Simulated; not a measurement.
## Equilibrium volume of Li by functional

Space group Fm-3m (No. 225). a = 4.404 Å, b = 4.404 Å, c = 4.404 Å, α = 90.00°, β = 90.00°, γ = 90.00°
```json
{"atom": "Li", "site": "4a", "symmetry": "m-3m", "x": "0.0000", "y": "0.0000", "z": "0.0000"}
```

The runs use the primitive cell with vectors (0.000, 2.202, 2.202), (2.202, 0.000, 2.202), (2.202, 2.202, 0.000) Å, to which the k mesh refers.

The cell is COD entry 9008473, as deposited and not checked against the literature; nothing was relaxed.

All-electron LAPW, scalar-relativistic.

The runs use a Γ-centred 13×13×13 k mesh, Fermi–Dirac smearing of 0.08 eV, basis error target 0.25 meV/atom, no spin polarisation.

With PBE, a Birch–Murnaghan fit over five volumes gives V0 = 20.25 Å³/atom, B0 = 13.8 GPa and B0′ = 3.29. At the listed cell (21.35 Å³/atom) the functionals give these pressures:

```tsv
functional	P (GPa)
PBE	-0.67
LDA	-1.44
PBEsol	-0.67
r²SCAN	-0.20
```

(1) Taking the stiffness at this cell, B = B0 + B0′P = 11.6 GPa, to hold for all functionals, estimate each one's zero-pressure volume for this shape.

Results:

(1) Murnaghan's form from the cell, V0 = V (1 − B0′P/B)^(−1/B0′), gives PBEsol 20.24, r²SCAN 21.00 Å³/atom, against 20.25 for PBE; in length, PBEsol 0.0 %, r²SCAN +1.2 % from PBE. Each functional's own stiffness differs, by 20 to 30 % at times, and the shifts of volume are uncertain by as much. LDA lies too far from zero pressure for this estimate.

Timing: 16 timed runs behind this took 1.1 to 2.2 s of wall time each (median 1.3 s), on one thread of Arm Neoverse V2 (where recorded). Some hosts were shared, so the times are rough. The program was a development build.
